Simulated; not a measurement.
Antisite pairs in AlCu₃

All numbers below come from DFT PBE, scalar-relativistic, plane waves, PAW.

Cutoff 420 eV; k points 6×6×6 on the computed 16-atom cell (Γ-centred); Gaussian smearing, width 0.10 eV; no spin polarisation.

The ordered crystal (Pmmn, 12.50 Å³/atom, no gap on the mesh), relaxed at this level:

```yaml
crystal:
  lattice:
    - [4.23758, 0.00000, 0.00000]
    - [0.00000, 5.20046, 0.00000]
    - [0.00000, 0.00000, 4.53874]
  atoms:
    - { symbol: Al, position: [0.00000, 0.00000, 0.66557] }
    - { symbol: Al, position: [0.50000, 0.50000, 0.33443] }
    - { symbol: Cu, position: [0.00000, 0.50000, 0.66674] }
    - { symbol: Cu, position: [0.50000, 0.00000, 0.33326] }
    - { symbol: Cu, position: [0.00000, 0.25096, 0.16475] }
    - { symbol: Cu, position: [0.00000, 0.74904, 0.16475] }
    - { symbol: Cu, position: [0.50000, 0.24904, 0.83525] }
    - { symbol: Cu, position: [0.50000, 0.75096, 0.83525] }
```

The crystal stands on its own mesh of 8×8×8. The changed cells were relaxed on coarser meshes and computed once more on meshes like the one named, which can leave forces up to 0.25 eV/Å.

In a supercell of 16 atoms, with 4 Al and 12 Cu sites, pairs of Al and Cu were exchanged at random and each cell relaxed without symmetry:

```json
{"pairs": "1", "E − E(crystal) (eV a cell)": "0.51", "per pair (eV)": "0.51", "gap on mesh (eV)": "0.00"}
{"pairs": "2", "E − E(crystal) (eV a cell)": "0.66", "per pair (eV)": "0.33", "gap on mesh (eV)": "0.00"}
{"pairs": "3", "E − E(crystal) (eV a cell)": "0.83", "per pair (eV)": "0.28", "gap on mesh (eV)": "0.00"}
```

Question: Estimate the equilibrium share of Cu on Al sites against temperature.

Answer: For dilute pairs, mass action gives x_A x_B = exp(−ΔE/k_BT) for the shares of wrong atoms on the two sublattices. Equal numbers of wrong atoms make x on the Al sites √(12/4) exp(−ΔE/2k_BT). With ΔE = 0.51 eV from the most dilute cell: 1e-2 at 600 K, 9e-2 at 1000 K, over 0.1 (no longer dilute) at 1500 K. One per cent is reached near 570 K, so disorder frozen in from such temperatures can matter, if the crystal still stands there. One draw in a small cell holds the two wrong atoms close to each other and to their images, while the law wants them far apart, so ΔE is uncertain by tenths of an eV, in stiff covalent crystals by an eV or more; vibrations are left out. An element here has more than one kind of site, and the cost depends on the sites drawn.

Question: Do the pairs interact, and at what temperature would the most disordered cell pay for itself?

Answer: The cost per pair goes from 0.51 to 0.28 eV, but the draws can sit on unlike kinds of site, so the change doesn't measure how the pairs interact. Choosing 3 of 4 and 3 of 12 sites gives ln Ω = 6.8, so energy and entropy balance at T = ΔE/(k_B ln Ω) = 0.83 eV / (6.8 k_B) ≈ 1400 K; a small cell undercounts Ω and short-range order lowers the energy, while the ordered crystal gains entropy from its own antisites, so this gives only the scale of a transition.

Cost: 6 runs of about 42 core-minutes in all (earlier runs that led there not counted), on Intel Xeon Platinum 8259CL (Skylake/Cascade Lake) (shared hosts).